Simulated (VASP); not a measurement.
# Optical spectrum of independent particles by functional: oxides

VASP 6.6.1; each system has one starting cell and one k mesh. ENCUT: 460 eV.

LDA runs on LDA potentials, the others on PBE ones.

ε at zero frequency, electronic:

| System | Space group | k mesh | LDA | PBE | PBEsol | SCAN | r2SCAN |
|---|---|---|---|---|---|---|---|
| MgO | P6_3/mmc | 6 × 6 × 6 | 3.07 | 2.99 | 3.06 | 2.76 | 2.74 |
| SrO | P6_3/mmc | 6 × 6 × 4 | 4.20 | 4.04 | 4.14 | 3.67 | 3.66 |
| KNbO₃ | Pm-3m | 8 × 8 × 8 | 6.77 | 6.56 | 6.70 | 5.76 | 5.75 |
| SnO | P4/nmm | 6 × 6 × 6 | 8.24 | 8.10 | 8.34 | 7.20 | 7.11 |
| HfO₂ | P4_2/mnm | 6 × 6 × 8 | 4.84 | 4.65 | 4.76 | 4.31 | 4.21 |
| SiO₂ | P4_2/mnm | 4 × 4 × 6 | 3.56 | 3.50 | 3.55 | 3.23 | 3.21 |

LDA above PBE for every system; PBEsol above PBE for every system; SCAN below PBE for every system; r2SCAN below PBE for every system.

Refractive index at 1064 nm:

| System | Space group | k mesh | LDA | PBE | PBEsol | SCAN | r2SCAN |
|---|---|---|---|---|---|---|---|
| MgO | P6_3/mmc | 6 × 6 × 6 | 1.76 | 1.74 | 1.76 | 1.67 | 1.66 |
| SrO | P6_3/mmc | 6 × 6 × 4 | 2.07 | 2.03 | 2.06 | 1.93 | 1.93 |
| KNbO₃ | Pm-3m | 8 × 8 × 8 | 2.71 | 2.66 | 2.69 | 2.46 | 2.46 |
| SnO | P4/nmm | 6 × 6 × 6 | 3.01 | 2.98 | 3.04 | 2.78 | 2.76 |
| HfO₂ | P4_2/mnm | 6 × 6 × 8 | 2.22 | 2.17 | 2.20 | 2.09 | 2.06 |
| SiO₂ | P4_2/mnm | 4 × 4 × 6 | 1.89 | 1.88 | 1.89 | 1.80 | 1.80 |

LDA above PBE for every system; PBEsol above PBE for every system; SCAN below PBE for every system; r2SCAN below PBE for every system.

Limits: The pull between electron and hole is left out; the onset follows the functional's gap, which semilocal functionals make too small; ε is a mean over the tensor's diagonal, which can differ by direction outside cubic crystals; spin-orbit coupling is left out, which matters most with heavy elements; the meshes are coarse for spectra: peaks stand apart that denser ones merge, and ε at zero frequency can come out too high, most of all with small gaps; not each row is the stable structure of its compound or element.

## Input for MgO under r2SCAN

INCAR:
```
PREC = Accurate ; ENCUT = 460
ISMEAR = 0 ; SIGMA = 0.02
EDIFF = 1E-7 ; LASPH = True
KPAR = 4 ; LWAVE = True
LCHARG = False ; LOPTICS = True
ALGO = Normal ; NBANDS = 32
NEDOS = 2000 ; CSHIFT = 0.1
METAGGA = R2SCAN ; LMIXTAU = True
```

KPOINTS:
```
k-points
0
Gamma
  6 6 6
```

POSCAR:
```
MgO
1.0
    3.4863778627      0.0000000000      0.0000000000
   -1.7431889314      3.0192917963      0.0000000000
    0.0000000000      0.0000000000      4.1780412200
Mg O
2 2
Direct
    0.3333333333      0.6666666667      0.2500000000
    0.6666666667      0.3333333333      0.7500000000
    0.3333333333      0.6666666667      0.7500000000
    0.6666666667      0.3333333333      0.2500000000
```

Commands:
```
cat potpaw_PBE.64/Mg/POTCAR potpaw_PBE.64/O/POTCAR > POTCAR
mpirun -np 4 vasp_std > vasp.out
```

Cost: 30 timed runs behind this (inputs of 4 to 6 atoms) took 5.7 s to 2.9 min of wall time each (median 28 s), on 4 MPI ranks of AMD EPYC 9R45 (Zen 5) or Intel Xeon 6975P-C (Granite Rapids). The hosts were shared with other jobs, which can slow a run.
